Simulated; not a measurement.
Input of a run:

Contents of input.yaml:

```yaml
crystal:
  lattice:
    - [3.9012, 0.0, 0.0]
    - [0.0, 3.9012, 0.0]
    - [0.0, 0.0, 3.9012]
  atoms:
    - { symbol: Ta, position: [0.0, 0.0, 0.0] }
    - { symbol: F, position: [0.0, 0.0, 0.5] }
    - { symbol: F, position: [0.0, 0.5, 0.0] }
    - { symbol: F, position: [0.5, 0.0, 0.0] }
kpoints:
  mp_grid: { grid: [7, 7, 7] }
scf:
  occupations: { method: fermi_dirac, width: 0.05 }
hamiltonian:
  xc: pbe
  pseudopotentials: { kind: all_electron, datasets: crystal }
output:
  forces: true
  stress: true
  eigenvalues: true
  efg: {}
```

Potentials or basis: all-electron PAW datasets made for the crystal.

Run with:

```bash
$ dft run input.yaml --threads 2 --pin off --max-ram 6144MiB --backend cpu --events-out ev --progress --plain --runs-dir out
```

(1) Estimate the band gap on the k mesh.

(2) What does it give for the pressure?

Results:

(1) none (metal or under the smearing width).

(2) 25.7 GPa.

Caveat: so large a pressure means that the cell lies far from this level's equilibrium, or that cutoff or potentials fall short.

Cost: the run behind this (4 atoms in its input) needed 8.6 s of wall time on 2 threads of Intel Xeon at 2.7 GHz, with a peak memory of 0.66 GiB. The host was shared, so the time is rough. The program was a development build.
